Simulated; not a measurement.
## CuPt: equation of state with r2SCAN

The system is CuPt.

```
Pt Cu
1.0
     1.36230    0.78652    4.24445
    -1.36230    0.78652    4.24445
     0.00000   -1.57305    4.24445
Pt Cu
1 1
Cartesian
  0.0000 0.0000 6.3667
  0.0000 0.0000 0.0000
```

The cell comes from a database or a generator and needn't be the stable form of this composition.

- Program: an electronic-structure code
- Task: equation of state
- Functional: r2SCAN
- Potentials or basis: all-electron LAPW, scalar-relativistic
- Basis error allowed: 0.001 eV/atom
- k mesh: 11 × 11 × 11
- Occupations: fermi-dirac, width 0.05 eV
- Spin: no spin polarisation

| Item | Value |
| --- | --- |
| Equilibrium volume | 13.62 Å³/atom |
| Bulk modulus at fixed shape and positions | 217 GPa |
| Pressure derivative of the bulk modulus | 5.2 |

Energy against volume, from the lowest point:
| volume (Å³/atom) | energy (meV/atom) |
| --- | --- |
| 12.825 | 35.45 |
| 13.098 | 14.59 |
| 13.371 | 3.15 |
| 13.644 | 0.00 |
| 13.916 | 4.21 |
| 14.189 | 14.89 |
| 14.462 | 31.26 |

All runs of the series together: 8.8 min on 1 thread of Intel(R) Xeon(R) Processor @ 2.70GHz (shared host).

Caveat: the cell was scaled at fixed shape and fractional positions, which overstates the stiffness of a crystal with free parameters, most of all of layers and chains. The run has no spin-orbit coupling, so splittings on Pt are missing.
